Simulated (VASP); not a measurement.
# Cu2O (Cuprite) (Pn-3m) in VASP: a series of runs, part 2 of 2

VASP 6.6.1.

### 3 Relaxation of cell and atoms, PBEsol

This run uses another cell than the first one, of 12.62 Å³/atom, 0.980 times its volume.

File INCAR:

```
SYSTEM = Cu2O
  PREC = Accurate
  ENCUT = 600
  EDIFF = 1E-7
  ISMEAR = 0
  SIGMA = 0.03
  LREAL = .FALSE.
  LASPH = .TRUE.
  NELM = 80
  ALGO = Normal
  ISIF = 3
  LWAVE = .FALSE.
  LCHARG = .FALSE.
  GGA = PS
  IBRION = 2
  NSW = 90
  EDIFFG = -0.005
  KPAR = 2
```

File KPOINTS:

```
Automatic mesh
0
G
  6 6 6
  0 0 0
```

File POSCAR:

```
Cu2O                                    
1.0
    4.2311326673     -0.0000000000     -0.0000000000
   -0.0000000000      4.2311326673     -0.0000000000
    0.0000000000     -0.0000000000      4.2311326673
  Cu              O             
     4     2
Direct
     0.2500000000000000    0.2500000000000000    0.2500000000000000
     0.2500000000000000    0.7500000000000000    0.7500000000000000
     0.7500000000000000    0.7500000000000000    0.2500000000000000
     0.7500000000000000    0.2500000000000000    0.7500000000000000
     0.0000000000000000    0.0000000000000000    0.0000000000000000
     0.5000000000000000    0.5000000000000000    0.5000000000000000
```

Potentials or basis: VASP PAW PBE potentials, release 64 (Cu, O).

Started as:

```bash
$ cat potpaw_PBE.64/Cu/POTCAR potpaw_PBE.64/O/POTCAR > POTCAR
$ mpirun -np 2 vasp_std > vasp.out
```

OUTCAR:

```text
SYSTEM = Cu2O
   PREC = Accurate
   ENCUT = 600
   EDIFF = 1E-7
   ISMEAR = 0
   LREAL = .FALSE.
   LASPH = .TRUE.
   NELM = 80
   ISIF = 3
   GGA = PS
   IBRION = 2
   NSW = 90
   EDIFFG = -0.005

 ion  position               nearest neighbor table
   1  0.250  0.250  0.250-   5 1.83   6 1.83
   2  0.250  0.750  0.750-   5 1.83   6 1.83
   3  0.750  0.750  0.250-   5 1.83   6 1.83
   4  0.750  0.250  0.750-   5 1.83   6 1.83
   5  0.000  0.000  0.000-   1 1.83   2 1.83   3 1.83   4 1.83
   6  0.500  0.500  0.500-   1 1.83   2 1.83   3 1.83   4 1.83

  LATTYP: Found a simple cubic cell.
 ALAT       =     4.2311326673

  Lattice vectors:

 A1 = (   4.2311326673,   0.0000000000,   0.0000000000)
 A2 = (   0.0000000000,   4.2311326673,   0.0000000000)
 A3 = (   0.0000000000,   0.0000000000,   4.2311326673)

Analysis of symmetry for initial positions (statically):
=====================================================================
 Subroutine PRICEL returns:
 Original cell was already a primitive cell.

 Routine SETGRP: Setting up the symmetry group for a
[... 180 lines left out ...]
 fundamental gap:      0.5516882964
 Fermi energy:         4.9673800956

 k-point     1 :       0.0000    0.0000    0.0000
  band No.  band energies     occupation
      1     -15.4325      2.00000
      2     -14.6348      2.00000
      3      -2.6450      2.00000
      4      -2.6450      2.00000
      5      -2.6450      2.00000
      6      -0.1974      2.00000
[... 709 lines left out ...]
     32       9.7708      0.00000
     33       9.7708      0.00000

------------------------ aborting loop because EDIFF is reached ----------------------------------------

  FORCE on cell =-STRESS in cart. coord.  units (eV):
  Direction    XX          YY          ZZ          XY          YZ          ZX
  --------------------------------------------------------------------------------------
  -------------------------------------------------------------------------------------
  Total        0.0101459      0.0101459      0.0101459      0.0000000     -0.0000000      0.0000000
  in kB        0.2146012      0.2146012      0.2146012      0.0000000     -0.0000000      0.0000000
  external PRESSURE =       0.2146012 kB  Pullay stress =       0.0000000 kB

 VOLUME and BASIS-vectors are now :
 -----------------------------------------------------------------------------
  energy-cutoff  :      600.00
  volume of cell :       75.75
      direct lattice vectors                 reciprocal lattice vectors
     4.231132667  0.000000000  0.000000000     0.236343334  0.000000000  0.000000000
     0.000000000  4.231132667  0.000000000     0.000000000  0.236343334  0.000000000
     0.000000000  0.000000000  4.231132667     0.000000000  0.000000000  0.236343334

 POSITION                                       TOTAL-FORCE (eV/Angst)
 -----------------------------------------------------------------------------------
      1.05778      1.05778      1.05778         0.000000     -0.000000     -0.000000
      1.05778      3.17335      3.17335         0.000000     -0.000000      0.000000
      3.17335      3.17335      1.05778         0.000000      0.000000      0.000000
      3.17335      1.05778      3.17335         0.000000      0.000000     -0.000000
      0.00000      0.00000      0.00000        -0.000000      0.000000      0.000000
      2.11557      2.11557      2.11557        -0.000000      0.000000     -0.000000
 -----------------------------------------------------------------------------------
    total drift:                                0.000000      0.000000      0.000000

  FREE ENERGIE OF THE ION-ELECTRON SYSTEM (eV)
  ---------------------------------------------------
  free  energy   TOTEN  =       -29.9703716370 eV

  energy  without entropy=      -29.9703716370  energy(sigma->0) =      -29.97037164

 reached required accuracy - stopping structural energy minimisation
```

OSZICAR:

```text
N       E                     dE             d eps       ncg     rms          rms(c)
DAV:   1     0.545413253776E+03    0.54541E+03   -0.28281E+04  1320   0.302E+03
DAV:   2     0.601343492883E+02   -0.48528E+03   -0.47382E+03  1328   0.513E+02
DAV:   3    -0.300614126264E+02   -0.90196E+02   -0.87379E+02  1898   0.240E+02
DAV:   4    -0.362247482471E+02   -0.61633E+01   -0.60842E+01  2045   0.692E+01
DAV:   5    -0.363014173842E+02   -0.76669E-01   -0.76528E-01  1868   0.997E+00    0.194E+01
DAV:   6    -0.338125189903E+02    0.24889E+01   -0.77464E+01  1857   0.166E+02    0.133E+01
DAV:   7    -0.298965892536E+02    0.39159E+01   -0.17648E+01  1775   0.104E+02    0.332E+00
DAV:   8    -0.300109946649E+02   -0.11441E+00   -0.22551E+00  1845   0.104E+01    0.162E+00
DAV:   9    -0.299808129488E+02    0.30182E-01   -0.11866E-01  2001   0.460E+00    0.773E-01
DAV:  10    -0.299718046065E+02    0.90083E-02   -0.62457E-02  1928   0.457E+00    0.281E-01
DAV:  11    -0.299704076797E+02    0.13969E-02   -0.85069E-03  2160   0.120E+00    0.589E-02
DAV:  12    -0.299703770085E+02    0.30671E-04   -0.82061E-04  1762   0.290E-01    0.317E-02
DAV:  13    -0.299703752774E+02    0.17311E-05   -0.26087E-04  1901   0.195E-01    0.163E-02
DAV:  14    -0.299703721989E+02    0.30785E-05   -0.22374E-05  1913   0.878E-02    0.627E-03
DAV:  15    -0.299703717364E+02    0.46247E-06   -0.10389E-06  1832   0.134E-02    0.326E-03
DAV:  16    -0.299703716215E+02    0.11492E-06   -0.92287E-07  1461   0.975E-03    0.175E-04
DAV:  17    -0.299703716370E+02   -0.15512E-07   -0.95346E-08   803   0.269E-03
   1 F= -.29970372E+02 E0= -.29970372E+02  d E =-.299704E+02
```

CONTCAR:

```text
Cu2O
   1.00000000000000
     4.2311326672999998    0.0000000000000000    0.0000000000000000
     0.0000000000000000    4.2311326672999998    0.0000000000000000
     0.0000000000000000    0.0000000000000000    4.2311326672999998
  Cu              O
     4     2
Direct
     0.2500000000000000    0.2500000000000000    0.2500000000000000
     0.2500000000000000    0.7500000000000000    0.7500000000000000
     0.7500000000000000    0.7500000000000000    0.2500000000000000
     0.7500000000000000    0.2500000000000000    0.7500000000000000
     0.0000000000000000    0.0000000000000000    0.0000000000000000
     0.5000000000000000    0.5000000000000000    0.5000000000000000

  0.00000000E+00  0.00000000E+00  0.00000000E+00
  0.00000000E+00  0.00000000E+00  0.00000000E+00
  0.00000000E+00  0.00000000E+00  0.00000000E+00
  0.00000000E+00  0.00000000E+00  0.00000000E+00
  0.00000000E+00  0.00000000E+00  0.00000000E+00
  0.00000000E+00  0.00000000E+00  0.00000000E+00
```

Wall time 27 s (2 MPI ranks of Intel Xeon Platinum 8559C (Emerald Rapids), shared host); peak memory 0.21 GiB.

What came out:

```yaml
Free_energy: -29.9704 eV
Pressure_after_relaxing: 0.0 GPa
Band_gap_on_the_k_mesh: 0.55 eV, direct
```

Final structure:
```
Cu O
1.0
     4.23113    0.00000    0.00000
     0.00000    4.23113    0.00000
     0.00000    0.00000    4.23113
Cu O
4 2
Direct
  0.25000 0.25000 0.25000
  0.25000 0.75000 0.75000
  0.75000 0.75000 0.25000
  0.75000 0.25000 0.75000
  0.00000 0.00000 0.00000
  0.50000 0.50000 0.50000
```

Levels at points of the mesh, in eV from the valence-band top:
| k point | band 26 | band 27 | band 28 | band 29 | band 30 | band 31 |
| --- | --- | --- | --- | --- | --- | --- |
| (0.00, 0.00, 0.00) | 0.00 | 0.00 | 0.00 | 0.55 | 1.11 | 1.11 |
| (0.50, 0.00, 0.00) | -1.23 | -0.41 | -0.41 | 2.29 | 2.29 | 4.18 |
| (0.50, 0.50, 0.00) | -1.24 | -0.68 | -0.68 | 1.88 | 1.88 | 3.87 |
| (0.50, 0.50, 0.50) | -0.59 | -0.59 | -0.59 | 2.37 | 2.37 | 2.37 |

Caveat: the relaxation stopped at its first step, so nothing moved; the PAW data sets were made with another functional, which shifts forces and pressure a little. A hybrid or GW would open this gap; PBEsol tends to underestimate it.
